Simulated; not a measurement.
# Si: single point

Aim: for Si, 2 runs in a chain (single point).

Program: an electronic-structure code. Level of theory: DFT PBE, scalar-relativistic, plane waves, PAW, and further levels as typed in the inputs. These are calculated values, not measurements.

**Measured values to compare with.**

Silicon, diamond-cubic phase (Si-I, Fd-3m): measured properties

Q: What are the lattice dimensions?
A: X-ray diffraction at room temperature on 99.999% pure silicon compressed in helium gives a zero-pressure volume of 20.021 ± 0.001 Å³ per atom from a Vinet fit [2]. A Birch–Murnaghan fit to the same data gives about 0.01 Å³ less [2], so the choice of equation outweighs the quoted error. EXAFS on a reference crystal gives a Si–Si distance of 2.355 ± 0.003 Å [8]. A static calculation omits zero-point expansion, which enlarges the volume by roughly 0.5%; thermal expansion up to room temperature adds much less.

Q: How stiff is the crystal?
A: Phonon imaging of an undoped [100] platelet at ambient conditions gives C₁₁ = 165.7, C₁₂ = 63.9 and C₄₄ = 79.5 GPa, from a fit that leaves out the undetected fast transverse mode [6]. At 7.75 GPa the constants are 196.9, 104 and 80 GPa [6]. The ambient set implies a bulk modulus near 98 GPa, the usual value. The Vinet fit gives 101.5 ± 0.3 GPa with a pressure derivative of 3.43 ± 0.05 [2]; this derivative is unusually low (about 4.2 is usual), and since the two parameters are correlated, they are best used together. For the third-order combination C₁₁₁ + 2C₁₁₂, phonon imaging gives −1860 GPa, beside −1854 and −1729 GPa quoted from earlier experiments [6].

Q: What is the band gap?
A: The indirect optical gap is 1.1230 ± 0.0023 eV at 293 K, measured by transmittance on a non-irradiated, high-resistivity phosphorus-doped crystal [1]. It is the intercept of a straight line fitted to the square root of the absorption coefficient between 1.2 and 1.3 eV [1], so it still contains phonon and exciton energies. Electron–phonon coupling places the gap below that of a static lattice: zero-point motion lowers it by roughly 0.06 eV, and warming to room temperature by roughly another 0.05 eV.

Q: What other spectroscopic values are there?
A: Second-derivative ellipsometry at room temperature places the E₁ and E₂ critical points at 3.4 and 4.3 eV; the silicon wafer lay under a suboxide layer, and the source assigns both features to the wafer [4]. The refractive index, derived from reflectance, is 3.476 ± 0.014 at 1543 nm and 3.441 ± 0.025 at 2140 nm [3]. At 2504 and 3011 nm it is 3.31 and 3.30, each ± 0.16 [3]; this apparent drop lies within the error and should not be read as dispersion. The Raman line of a silicon substrate beneath ReS₂ lies at 520.7 cm⁻¹ at room temperature [5]. In photoemission from clean p-type Si(100), the Si 2p level lies 98.90 ± 0.05 eV below the valence-band edge, which was found by linear extrapolation [7].

Q: Up to what pressure does this phase persist?
A: On compression in helium at room temperature, diffraction peaks of the β-tin and Imma phases appear at 13.1 GPa, alongside those of the diamond phase [2]. This is an onset on loading, and the equilibrium transition pressure may be lower.

Sources

[1] "Influence of radiation damage on the absorption of near-infrared light in silicon" (2019, arXiv:1905.03874)
[2] "Quasi-hydrostatic equation of state of silicon up to 1 megabar at ambient temperature" (2019, doi:10.1038/s41598-019-51931-1)
[3] "Tunable Optical Coherence Tomography in the Infrared Range Using Visible Photons" (2017, arXiv:1710.02343)
[4] "Investigation of physical and electrical properties of a suboxide layer at Si/Si-hexafluoride interface" (2024, doi:10.1038/s41598-024-63377-1)
[5] "Raman vibrational spectra of bulk to monolayer ReS2 with lower symmetry" (2015, arXiv:1502.02835)
[6] "Equation of State, Stability, Anisotropy and Nonlinear Elasticity of Diamond-Cubic (ZB) Silicon by Phonon Imaging at High Pressure" (2010, arXiv:1007.2730)
[7] "Effects of Annealing Ambient on the Characteristics of LaAlO3 Films Grown by Atomic Layer Deposition" (2017, doi:10.1186/s11671-017-1889-z)
[8] "High resolution scanning tunnelling microscopy and extended x-ray-absorption fine structure study of the (533) silicide structure on Cu(001)" (2013, arXiv:1308.2076)

The values used for the comparison:

“Enhanced near-infrared absorber: two-step fabricated structured black silicon and its device application”, 2018, pmc:6179974 reports, for a bulk crystal of Si at 300 K: band gap 1.12 eV (indirect).

The results are compared with them further down.

## 1. The system as given

It takes space group Fd-3m (No. 227, cubic). Conventional cell: a = 5.431 Å, b = 5.431 Å, c = 5.431 Å, α = 90.00°, β = 90.00°, γ = 90.00°. Si (site symmetry -43m) is surrounded by 4 Si at 2.35 Å.

Coordinates:

```cif
data_structure
_symmetry_space_group_name_H-M 'Fd-3m:1'
_symmetry_Int_Tables_number 227
_cell_length_a 5.4310
_cell_length_b 5.4310
_cell_length_c 5.4310
_cell_angle_alpha 90.000
_cell_angle_beta 90.000
_cell_angle_gamma 90.000
_cell_volume 160.19
loop_
_atom_site_label
_atom_site_type_symbol
_atom_site_symmetry_multiplicity
_atom_site_Wyckoff_symbol
_atom_site_fract_x
_atom_site_fract_y
_atom_site_fract_z
_atom_site_occupancy
Si1 Si 8 a 0.00000 0.00000 0.00000 1
```

## 2. Single point: Si, no spin

Contents of input.yaml:

```yaml
crystal:
  lattice:
    - [5.431, 0.0, 0.0]
    - [0.0, 5.431, 0.0]
    - [0.0, 0.0, 5.431]
  atoms:
    - { symbol: Si, position: [0.0, 0.0, 0.0] }
    - { symbol: Si, position: [0.25, 0.25, 0.25] }
    - { symbol: Si, position: [0.0, 0.5, 0.5] }
    - { symbol: Si, position: [0.25, 0.75, 0.75] }
    - { symbol: Si, position: [0.5, 0.0, 0.5] }
    - { symbol: Si, position: [0.75, 0.25, 0.75] }
    - { symbol: Si, position: [0.5, 0.5, 0.0] }
    - { symbol: Si, position: [0.75, 0.75, 0.25] }
scf:
  occupations: { method: fixed }
  n_extra_bands: 4
output:
  eigenvalues: true
  core_levels: { shells: { Si: ["2s", "2p"] }, eps_inf: 12.0 }
  write_density: true
  write_potential: true
  elf: true
  volumetric_format: npy
kpoints:
  mp_grid: { grid: [4, 4, 4] }
hamiltonian:
  xc: pbe
```

Started as:

```bash
$ dft run input.yaml --threads 4 --pin off --max-ram 11264MiB --backend cpu --events-out ev --progress --plain --runs-dir out
```

The program printed, shortened:

```text
Warning: RAYON_NUM_THREADS=4 ignored (pool sized by the plan → 4); use --threads N
scf.n_extra_bands = 4 over 16 filled bands (N_el = 32.0): the run solves 20 bands
[...]
Pseudopotentials: kind: paw
Pseudopotential: Si, paw, valence charge 4, recommended cutoff 420 eV (normal), Si.paw
Functional definition: PBE
[...]
Crystal: 8 atoms, lattice volume = 160.191 Å³
Basis set: ecut = 420 eV, 3119 PW (Γ)
Bands: 20, of which v1, the nominal top of the filled ones, is band 16 counted from 1 (15 counted from 0)
Symmetry: 192 space group operations
Space group: Fd-3m (ITA 227), of the structure as read, at distance tolerance 5.4e-5 Å
k-points: 10 of 64
[...]
SCF iter   1: F=—  HF=-5086.437813 eV  |F-HF|=—  |Δ(HF+E_count)|=         —  Δρ=1.04e-3  dr2=8.97e-4  ethr=1.77e-3  ⟨swp⟩=4.9  Hψ=994  notcnv=0  defer=10
[...]
SCF iter   6: F=-5086.439436 eV  HF=-5086.439436 eV  |F-HF|=5.13e-10  |Δ(HF+E_count)|=   1.83e-8  Δρ=1.08e-6  dr2=1.08e-9  ethr=4.95e-11  ⟨swp⟩=3.8  Hψ=865  notcnv=0
[...]
── core hole 1/2: 2s of Si 0 ──
── 2s of Si 0: 135.635 eV over the cell without the hole, in 9 iterations ──
── core hole 2/2: 2p of Si 0 ──
── 2p of Si 0: 92.627 eV over the cell without the hole, in 9 iterations ──
SCF converged after 6 iterations
Free energy (F): -5086.439436 eV
[...]
E sigma→0 (E₀):  -5086.439436 eV
Fermi energy:    6.229938 eV
[...]
--- Band table (eV; the first three rows and the last of 10) ---
  k-point 0: bands = ["-5.7309", "-1.5868", "-1.5868", "-1.5868", "-1.5868", "-1.5868", "-1.5868", "3.3786", "3.3786", "3.3786", "3.3786", "3.3786", "3.3786", "6.2299", "6.2299", "6.2299", "6.9382", "6.9382", "6.9382", "6.9382"]
[...]
--- Core levels from the valence top (the input states a gap; a hole's nearest image at 5.4 Å) ---
  the holes have spin, beside a run without
  atom         alike  shell      binding/eV   shift/eV difference/eV images/eV   SCF
  Si 0             8     2s         142.290     +0.000       135.635    +0.313     9
  Si 0             8     2p          99.278     +0.000        92.627    +0.313     9
  the dataset of Si with a 2s hole: scattering error 0.000 eV (0.000 eV in the local channel); free atom: scalar-relativistic, large and small components
  the dataset of Si with a 2p hole: scattering error 0.000 eV (0.000 eV in the local channel); free atom: scalar-relativistic, large and small components
  the two lines of Si's 2p: 2p1/2 +0.408 eV and 2p3/2 -0.204 eV off its levels, 1 : 2 in strength
  Si 0 2s: small_cell
  Si 0 2p: small_cell
  the highest filled level without a hole stands at 6.2299 eV, at the point (0.0000, 0.0000, 0.0000)
  Si 0 2s: the alignment adds +0.1111 eV (standard deviation 0.0000 over 3 far atoms)
  Si 0 2p: the alignment adds +0.1070 eV (standard deviation 0.0000 over 3 far atoms)
  a level is its difference with the images' term at an eps_inf of 12, the alignment and the highest filled level
```

It took 5.5 s on 4 threads of Intel Xeon Platinum 8375C at 2.90GHz (Ice Lake), shared host; peak memory 0.5 GiB.

## 3. Single point: r2SCAN

input.yaml: that of step 2 with these lines changed.

```diff
@@ -20,6 +20,2 @@
   core_levels: { shells: { Si: ["2s", "2p"] }, eps_inf: 12.0 }
-  write_density: true
-  write_potential: true
-  elf: true
-  volumetric_format: npy
 kpoints:
@@ -27,2 +23,2 @@
 hamiltonian:
-  xc: pbe
+  xc: r2scan
```

Started as:

```bash
$ dft run input.yaml --threads 4 --pin off --max-ram 11264MiB --backend cpu --events-out ev --progress --plain --runs-dir out
```

The program printed, shortened:

```text
Warning: RAYON_NUM_THREADS=4 ignored (pool sized by the plan → 4); use --threads N
scf.n_extra_bands = 4 over 16 filled bands (N_el = 32.0): the run solves 20 bands
[...]
Pseudopotentials: kind: paw
Pseudopotential: Si, paw, valence charge 4, recommended cutoff 500 eV (meta_gga), Si.paw
Functional definition: r2SCAN
[...]
Crystal: 8 atoms, lattice volume = 160.191 Å³
Basis set: ecut = 500 eV, 4067 PW (Γ), exchange–correlation on 160×160×160 points (64 copies of the dense FFT grid, shifted against one another)
Bands: 20, of which v1, the nominal top of the filled ones, is band 16 counted from 1 (15 counted from 0)
Symmetry: 192 space group operations
Space group: Fd-3m (ITA 227), of the structure as read, at distance tolerance 5.4e-5 Å
k-points: 10 of 64
[...]
  atom         alike  shell      binding/eV   shift/eV difference/eV images/eV   SCF
  Si 0             8     2s         145.813     +0.000       139.229    +0.313    14
  Si 0             8     2p         100.980     +0.000        94.398    +0.313    14
  the dataset of Si with a 2s hole: scattering error 0.000 eV (0.000 eV in the local channel); free atom: scalar-relativistic, large and small components
  the dataset of Si with a 2p hole: scattering error 0.000 eV (0.000 eV in the local channel); free atom: scalar-relativistic, large and small components
  the two lines of Si's 2p: 2p1/2 +0.408 eV and 2p3/2 -0.204 eV off its levels, 1 : 2 in strength
  Si 0 2s: small_cell, stability_check_not_made
  Si 0 2p: small_cell, stability_check_not_made
  the highest filled level without a hole stands at 6.1549 eV, at the point (0.0000, 0.0000, 0.0000)
  Si 0 2s: the alignment adds +0.1164 eV (standard deviation 0.0000 over 3 far atoms)
  Si 0 2p: the alignment adds +0.1140 eV (standard deviation 0.0000 over 3 far atoms)
  a level is its difference with the images' term at an eps_inf of 12, the alignment and the highest filled level
```

Run time: 14 s. Hardware: 4 threads of Intel Xeon Platinum 8375C at 2.90GHz (Ice Lake), shared host; peak memory 0.75 GiB.

## 4. Results

```
step   level  volume (Å³/atom)  pressure (GPa)  energy (eV)  gap on the mesh (eV)   time
   2     PBE             20.02             n/a    -5086.439                  0.61  5.5 s
   3  r2SCAN             20.02             n/a    -5112.513                  0.80   14 s
```

Totals of different systems or levels have different zeros; only balanced differences at one level mean anything.

A measured gap of Si is 1.12 eV (indirect; 300 K; “Enhanced near-infrared absorber: two-step fabricated structured black silicon and its device application”, 2018, pmc:6179974); the calculated 0.80 eV misses it by -0.32 eV. 3 values of this kind are on record (1.1 to 1.1692 eV); this one was drawn at random among those near their median. It is a Kohn-Sham gap, without temperature or zero-point motion. Semilocal functionals usually fall short of measured gaps.
